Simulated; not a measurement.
# Nb2O5 (C2/m): band structure with revPBE

Aim: the band structure of Nb2O5 with revPBE.

All numbers are computed with an electronic-structure code; they aren't measurements. Logs are shortened: lines on timing, memory, paths and dates and some standing lists are left out, and cuts for length are marked.

**1. The crystal as given**

It takes space group C2/m (No. 12, monoclinic). The conventional cell has a = 13.007 Å, b = 3.859 Å, c = 4.019 Å, α = 90.00°, β = 90.84°, γ = 90.00°. Around Nb (site symmetry m) lie 4 O at 1.80 to 2.01 Å. O (site symmetry m) is surrounded by 3 Nb at 2.01 to 2.21 Å. O (site symmetry 2/m) has 2 Nb at 1.92 Å as nearest neighbours. Around O (site symmetry m) lie 1 Nb at 1.80 Å.

The cell comes from a database or a generator and needn't be the stable form of this composition.

**2. Band structure, revPBE**

Contents of input.yaml:

```yaml
crystal:
  lattice:
    - [6.50374274, -1.9294121456, 0.0]
    - [6.50374274, 1.9294121456, 0.0]
    - [-0.0588419204, 0.0, 4.0181868313]
  atoms:
    - { symbol: Nb, position: [0.14652102, 0.14652102, 0.06806072] }
    - { symbol: Nb, position: [0.85347898, 0.85347898, 0.93193928] }
    - { symbol: O, position: [0.31489838, 0.31489838, 0.99456797] }
    - { symbol: O, position: [0.68510162, 0.68510162, 0.00543203] }
    - { symbol: O, position: [0.0, 0.0, 0.0] }
    - { symbol: O, position: [0.149038, 0.149038, 0.51562655] }
    - { symbol: O, position: [0.850962, 0.850962, 0.48437345] }
hamiltonian:
  xc: revpbe
  pseudopotentials: { kind: paw }
kpoints:
  mp_grid: { grid: [7, 7, 7] }
  band_path:
    path:
      - [[0.0, 0.0, 0.0], [0.4999751291, 0.4999751291, -0.9989504714], [-2.0788955048, -2.0788955048, -1.4700454133], [0.5, 0.5, -0.5], [0.7290362207, 0.2709637793, -0.5]]
      - [[0.2709637793, -0.2709637793, 0.5], [0.0, 0.0, 0.5], [3.0788457631, 3.0788457631, 0.4721444706], [3.0788955048, 3.0788955048, 0.4700454133]]
      - [[-2.0788457631, -3.0788457631, -0.4721444706], [0.5000248709, -0.4999751291, -0.0010495286], [0.5, -0.5, 0.0], [0.0, 0.0, 0.0], [0.5, 0.0, -0.5]]
      - [[0.5, 0.0, 0.0], [0.0, 0.0, 0.0]]
    npoints: 10
scf:
  occupations: { method: fermi_dirac, width: 0.05 }
  n_extra_bands: 17
output:
  forces: true
  stress: true
  eigenvalues: true
  fatbands: false
  write_density: true
  write_potential: true
  elf: true
  volumetric_format: npy
```

Potentials or basis: built-in PAW.

On the command line:

```
$ dft run input.yaml --threads 4 --pin off --max-ram 11264MiB --backend cpu --events-out ev --progress --plain --runs-dir out
```

Output:

```text
Warning: RAYON_NUM_THREADS=4 ignored (pool sized by the plan → 4); use --threads N
scf.n_extra_bands = 17 over 28 filled bands (N_el = 56.0): the run solves 45 bands
Engine: dft, aarch64-unknown-linux-gnu
Pseudopotentials: kind: paw
Pseudopotential: Nb, paw, valence charge 13, recommended cutoff 420 eV (normal), Nb.paw
Pseudopotential: O, paw, valence charge 6, recommended cutoff 420 eV (normal), O.paw
Functional definition: revPBE
  parameter kappa = 1.245
  parameter beta = 0.06672455060314922
  exchange = pbe_x(kappa = kappa, mu = beta*pi^2/3)
  correlation = pbe_c(beta = beta)
Crystal: 7 atoms, lattice volume = 100.844 Å³
Basis set: ecut = 420 eV, 1981 PW (Γ), exchange–correlation on 96×96×54 points (8 copies of the dense FFT grid, shifted against one another)
Bands: 45, of which v1, the nominal top of the filled ones, is band 28 counted from 1 (27 counted from 0)
Symmetry: 4 space group operations
Space group: C2/m (ITA 12), of the structure as read, at distance tolerance 4.7e-5 Å
k-points: 100 of 343
Non-local potential: Nb, projectors of the file, l = 0: 3, l = 1: 2, l = 2: 2, l = 3: 1
Non-local potential: O, projectors of the file, l = 0: 2, l = 1: 2, l = 2: 1
PAW form: soft (Blöchl's): semilocal exchange-correlation on the pseudo side does not see the compensation charge
PAW frozen core: Nb, regenerated for the run's functional, and the local potential with it (the file was generated under x = pbe(κ = 0.804, μ = 0.2195149727645171), c = pbe(β = 0.06672455060314922))
PAW frozen core: O, regenerated for the run's functional, and the local potential with it (the file was generated under x = pbe(κ = 0.804, μ = 0.2195149727645171), c = pbe(β = 0.06672455060314922))
PAW one-centre angular grid: Nb, 590 points (default); XC on 64 Gauss nodes
PAW one-centre angular grid: O, 110 points (default); XC on 64 Gauss nodes
Initial density: superposition of atomic densities (neutral atoms: chi_scale 0, normalization atom), corrected by the library's trained network
Initial wavefunctions: pseudopotential atomic-orbital guess
Functional: x = revpbe(κ = 1.245, μ = 0.2195149727645171), c = pbe(β = 0.06672455060314922)
SCF iter   1: F=—  HF=-11964.264454 eV  |F-HF|=—  |Δ(HF+E_count)|=         —  Δρ=4.49e-3  dr2=1.40e-2  ethr=1.77e-3  ⟨swp⟩=6.1  Hψ=19179  notcnv=0  defer=343
preconditioner: auto → Resta (q_TF=auto, 2.474 Å⁻¹)  ε∞=3.6  [insulator: Δε(μ)=2.275 eV  Ē_g=14.494 eV  σ=0.050 eV  W_gap=1.00  n_scr=28 (ndim 8)  ℏωp=23.4 eV  f_vac=0.167  D(μ)=0.00/eV (n_scr^D=0)  ε∞_Penn≈3.6]
SCF iter   2: F=—  HF=-11964.265740 eV  |F-HF|=—  |Δ(HF+E_count)|=   1.29e-3  Δρ=2.45e-3  dr2=3.87e-3  ethr=2.51e-5  ⟨swp⟩=2.0  Hψ=6751  notcnv=0  defer=807
SCF iter   3: F=—  HF=-11964.266368 eV  |F-HF|=—  |Δ(HF+E_count)|=   6.28e-4  Δρ=1.29e-3  dr2=1.24e-3  ethr=6.91e-6  ⟨swp⟩=2.0  Hψ=5016  notcnv=0  defer=807
SCF iter   4: F=—  HF=-11964.266863 eV  |F-HF|=—  |Δ(HF+E_count)|=   4.96e-4  Δρ=2.71e-4  dr2=9.99e-5  ethr=2.22e-6  ⟨swp⟩=2.0  Hψ=4917  notcnv=0  defer=807
SCF iter   5: F=—  HF=-11964.266622 eV  |F-HF|=—  |Δ(HF+E_count)|=   2.41e-4  Δρ=2.29e-4  dr2=5.30e-5  ethr=1.78e-7  ⟨swp⟩=2.0  Hψ=5354  notcnv=0  defer=807
SCF iter   6: F=—  HF=-11964.266632 eV  |F-HF|=—  |Δ(HF+E_count)|=   9.93e-6  Δρ=6.62e-5  dr2=3.64e-6  ethr=9.47e-8  ⟨swp⟩=2.0  Hψ=4775  notcnv=0  defer=807
SCF iter   7: F=—  HF=-11964.266638 eV  |F-HF|=—  |Δ(HF+E_count)|=   5.82e-6  Δρ=1.95e-5  dr2=3.43e-7  ethr=6.51e-9  ⟨swp⟩=2.0  Hψ=5246  notcnv=0  defer=807
SCF iter   8: F=—  HF=-11964.266638 eV  |F-HF|=—  |Δ(HF+E_count)|=   2.37e-7  Δρ=1.31e-5  dr2=1.54e-7  ethr=1.79e-10  ⟨swp⟩=15.9  Hψ=32145  notcnv=0
SCF iter   9: F=-11964.266638 eV  HF=-11964.266638 eV  |F-HF|=1.05e-8  |Δ(HF+E_count)|=   1.07e-8  Δρ=4.69e-6  dr2=1.55e-8  ethr=1.79e-10  ⟨swp⟩=9.1  Hψ=24964  notcnv=0
SCF 1 converged in 9 iterations: F = -11964.266638 eV  dr2 = 1.55e-8
NSCF: frozen V_eff on 124 k-points
SCF converged after 9 iterations
Free energy (F): -11964.266638 eV
Harris-Foulkes:  -11964.266638 eV  (|F-HF|=1.05e-8)
Internal energy: -11964.266638 eV  (E = F + TS)
E sigma→0 (E₀):  -11964.266638 eV
Fermi energy:    7.276202 eV
--- Per-component energies (eV) ---
  E_band       = -493.867056
  E_kinetic    = 1659.455855
  E_local      = -4769.384673  (includes V_loc(G=0)·N_el)
  E_nonlocal   = 464.431104
  E_hartree    = 1715.932982
  E_xc         = -720.244908
  E_vxc        = -894.548756  (∫ρ·V_xc dr)
  E_paw        = -6947.692893  (= ΣΔE_a)
  E_vpaw       = -385.696554  (= ΣTr[D̂ρ^β])
  E_aug_tail   = 0.012126  (compensation charges beyond the density's cutoff)
  E_ewald      = -3366.575079
  E_core_change = -0.201152  (= ΣΔE_core)
  E_smearing   = -0.000000  (= −TS)
  E_closure    = 0.000000  (closes the sum)
  Σ components = -11964.266638   (vs F -11964.266638, Δ=0.00e0)
--- Forces (eV/Å), atoms counted from 1 ---
  atom   1  Nb    -0.10358967     0.00000000     0.38526810
  atom   2  Nb     0.10358967     0.00000000    -0.38526810
  atom   3  O      0.11659761     0.00000000    -0.03436456
  atom   4  O     -0.11659761     0.00000000     0.03436456
  atom   5  O      0.00000000     0.00000000     0.00000000
  atom   6  O     -0.08285934     0.00000000    -0.56245836
  atom   7  O      0.08285934     0.00000000     0.56245836
  max |Σ_I F_I| component: 2.78e-17 eV/Å
--- Stress (GPa, compression-positive) ---
        0.705026       0.000000       0.006969
        0.000000       0.782539       0.000000
        0.006969       0.000000      -0.606456
  P = ⅓ Tr σ = 0.2937 GPa (2.937 kbar)
--- Band table (eV; the first three rows and the last of 100) ---
  k-point 0: bands = ["-48.7401", "-48.7197", "-25.0800", "-24.8848", "-24.8721", "-24.8519", "-24.7869", "-24.7796", "-11.6289", "-11.0500", "-10.4132", "-10.3389", "-10.2959", "1.6574", "1.6907", "1.7941", "3.3764", "3.3954", "3.8775", "4.1138", "4.2797", "4.4088", "4.7100", "4.7417", "4.9837", "5.0775", "5.2283", "5.3882", "8.5842", "8.9159", "9.1999", "10.4162", "10.5945", "11.2098", "11.5667", "12.3761", "12.7219", "12.9828", "13.2665", "16.8733", "17.2396", "19.5195", "21.2476", "21.5267", "21.6308"]
  k-point 1: bands = ["-48.7397", "-48.7194", "-25.0790", "-24.9067", "-24.8933", "-24.8510", "-24.7862", "-24.7798", "-11.6092", "-11.0442", "-10.3977", "-10.1975", "-10.1219", "1.6412", "1.6804", "1.7690", "2.8986", "3.3901", "3.4427", "3.9575", "4.1183", "4.2498", "4.5931", "4.7784", "4.8397", "4.8671", "4.9845", "5.3193", "8.8770", "9.2698", "9.5517", "10.5700", "10.6846", "11.2213", "11.9453", "12.5403", "12.9766", "13.3875", "13.8886", "17.0000", "17.3484", "18.8898", "21.2748", "21.4730", "22.0304"]
  k-point 2: bands = ["-48.7389", "-48.7187", "-25.0771", "-24.9558", "-24.9405", "-24.8492", "-24.7846", "-24.7795", "-11.5744", "-11.0339", "-10.3891", "-9.8133", "-9.7023", "1.5021", "1.6549", "1.7038", "2.2378", "2.4247", "2.8119", "3.3460", "3.7365", "4.0895", "4.3019", "4.4348", "4.5894", "4.9337", "4.9436", "5.6529", "9.3754", "10.0160", "10.2901", "10.9834", "11.0307", "11.2737", "12.5563", "12.6840", "12.9922", "14.6625", "15.2201", "17.0462", "17.7466", "18.2339", "20.7594", "21.3788", "21.8212"]
  k-point 99: bands = ["-48.7349", "-48.7202", "-25.0058", "-25.0019", "-24.9484", "-24.9145", "-24.8507", "-24.7963", "-11.2743", "-10.9499", "-10.4501", "-9.4379", "-9.3425", "0.8681", "1.0951", "1.3751", "1.4615", "2.3691", "2.5998", "2.8926", "3.6418", "3.6949", "4.1212", "4.2031", "4.4373", "5.1937", "5.4196", "5.9609", "9.2152", "10.3706", "10.6810", "10.9411", "11.0584", "11.6094", "11.8434", "13.9750", "14.7497", "15.3034", "15.9508", "16.7181", "17.3636", "19.1095", "20.5840", "20.8155", "20.8789"]
```

Wall time 17 s (4 threads of Arm Neoverse V1, shared host); peak memory 0.7 GiB.

What came out:

* Free energy: -11964.2666 eV
* Pressure: 0.3 GPa
* Largest force: 0.569 eV/Å
* Band gap on the k mesh: 2.29 eV, indirect (least direct gap 2.88 eV)
* Band gap along the path: 2.23 eV, indirect (least direct gap 2.84 eV)

Forces in eV/Å, atoms in the order of the input:
```
Nb  -0.104  0.000  0.385
Nb   0.104  0.000 -0.385
O    0.117  0.000 -0.034
O   -0.117  0.000  0.034
O    0.000  0.000  0.000
O   -0.083  0.000 -0.562
O    0.083  0.000  0.562
```

Stress tensor (GPa, compression positive):
```
 0.71  0.00  0.01
 0.00  0.78  0.00
 0.01  0.00 -0.61
```

Levels at the corners of the path, in eV from the valence-band top:
| point | band 24 | band 25 | band 26 | band 27 | band 28 | band 29 | band 30 | band 31 | band 32 | band 33 |
| --- | --- | --- | --- | --- | --- | --- | --- | --- | --- | --- |
| Γ | -1.38 | -1.14 | -1.04 | -0.89 | -0.73 | 2.46 | 2.80 | 3.08 | 4.30 | 4.47 |
| Y | -1.25 | -1.14 | -1.13 | -1.02 | -0.83 | 2.23 | 2.84 | 3.03 | 4.10 | 4.58 |
| F | -1.92 | -1.64 | -1.22 | -1.15 | -0.18 | 3.52 | 4.48 | 4.79 | 5.21 | 5.36 |
| L | -1.60 | -1.46 | -1.38 | -0.98 | -0.13 | 3.31 | 4.51 | 4.69 | 5.06 | 5.16 |
| I | -2.26 | -1.74 | -0.39 | -0.11 | -0.05 | 2.90 | 4.17 | 4.70 | 5.19 | 5.53 |
| I1 | -2.26 | -1.74 | -0.39 | -0.11 | -0.05 | 2.90 | 4.17 | 4.70 | 5.19 | 5.53 |
| Z | -1.94 | -1.70 | -1.23 | -1.14 | -0.17 | 3.54 | 4.49 | 4.82 | 5.27 | 5.31 |
| H | -1.92 | -1.64 | -1.22 | -1.15 | -0.18 | 3.52 | 4.48 | 4.79 | 5.21 | 5.36 |
| F1 | -1.92 | -1.64 | -1.22 | -1.15 | -0.18 | 3.52 | 4.48 | 4.79 | 5.21 | 5.36 |
| H1 | -1.92 | -1.64 | -1.22 | -1.15 | -0.18 | 3.52 | 4.48 | 4.79 | 5.21 | 5.36 |
| Y1 | -1.25 | -1.14 | -1.13 | -1.02 | -0.83 | 2.23 | 2.84 | 3.03 | 4.10 | 4.58 |
| X | -1.25 | -1.14 | -1.13 | -1.02 | -0.83 | 2.23 | 2.84 | 3.03 | 4.10 | 4.58 |
| Γ | -1.38 | -1.14 | -1.04 | -0.89 | -0.73 | 2.46 | 2.80 | 3.08 | 4.30 | 4.47 |
| N | -2.09 | -1.52 | -0.42 | -0.15 | 0.00 | 2.84 | 4.23 | 4.72 | 5.21 | 5.43 |
| M | -1.44 | -1.12 | -1.11 | -1.00 | -0.89 | 2.57 | 2.93 | 3.73 | 4.13 | 4.39 |
| Γ | -1.38 | -1.14 | -1.04 | -0.89 | -0.73 | 2.46 | 2.80 | 3.08 | 4.30 | 4.47 |

Caveat: the k mesh misses the band edges, so the gap on the mesh is wider than the one along the path; the pressure holds a Pulay correction of +0.5 GPa for the finite cutoff; the PAW data sets come from PBE, with cores solved anew for the run's functional, which leaves a small shift of forces and pressure.
